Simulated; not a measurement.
The system is Fe3RhN.

```
CELL_PARAMETERS angstrom
3.83944 0.00000 0.00000
0.00000 3.83944 0.00000
0.00000 0.00000 3.83944
ATOMIC_POSITIONS crystal
Rh 0.00000 0.00000 0.00000
Fe 0.50000 0.00000 0.50000
Fe 0.50000 0.50000 0.00000
Fe 0.00000 0.50000 0.50000
N 0.50000 0.50000 0.50000
```

The cell comes from a database or a generator and needn't be the stable form of this composition.

Base run:

* Program: an electronic-structure code
* Functional: PBE
* Potentials or basis: built-in PAW
* Cutoff: 420 eV (not typed: the program's choice for these potentials)
* k mesh: 6 × 6 × 6
* Occupations: fermi-dirac, width 0.05 eV
* Spin: collinear spin, ferromagnetic start
* Starting moments: [0.6, 3.0, 3.0, 3.0, 0.0] μB
* Fixed moment: 9.6 μB

Its results: pressure 3.9 GPa; site moments Rh +1.12; Fe +2.57; N +0.10 μB.

After a change of settings the same cell gave: pressure 24.2 GPa; site moments Rh +1.50; Fe +3.01; N +0.30 μB. Which change was it?
A. fixed moment from 9.6 μB to 12 μB; moments at the start from [0.6, 3.0, 3.0, 3.0, 0.0] to [0.75, 3.75, 3.75, 3.75, 0.0]
B. fixed moment from 9.6 μB to 4.8 μB; moments at the start from [0.6, 3.0, 3.0, 3.0, 0.0] to [0.3, 1.5, 1.5, 1.5, 0.0]
C. fixed moment from 9.6 μB to 19.2 μB; moments at the start from [0.6, 3.0, 3.0, 3.0, 0.0] to [1.2, 6.0, 6.0, 6.0, 0.0]
D. fixed moment from 9.6 μB to 7.2 μB; moments at the start from [0.6, 3.0, 3.0, 3.0, 0.0] to [0.45, 2.25, 2.25, 2.25, 0.0]

A.

Caveats: the total moment is fixed, so each spin has its own Fermi level; only a ferromagnetic start was run, and an antiferromagnetic order may lie lower in energy; the thresholds are loose for stress.

Timing: 7 timed runs behind this (PBE single point; inputs of 5 atoms) took 3.7 to 5.3 s of wall time each (median 3.9 s), on 2 threads of Arm Neoverse V2. Launch command: `dft run input.yaml --threads 2 --pin off --max-ram 5632MiB --backend cpu --events-out ev --progress --plain --runs-dir out`. The hosts were shared, so the times are rough. The program was a development build.
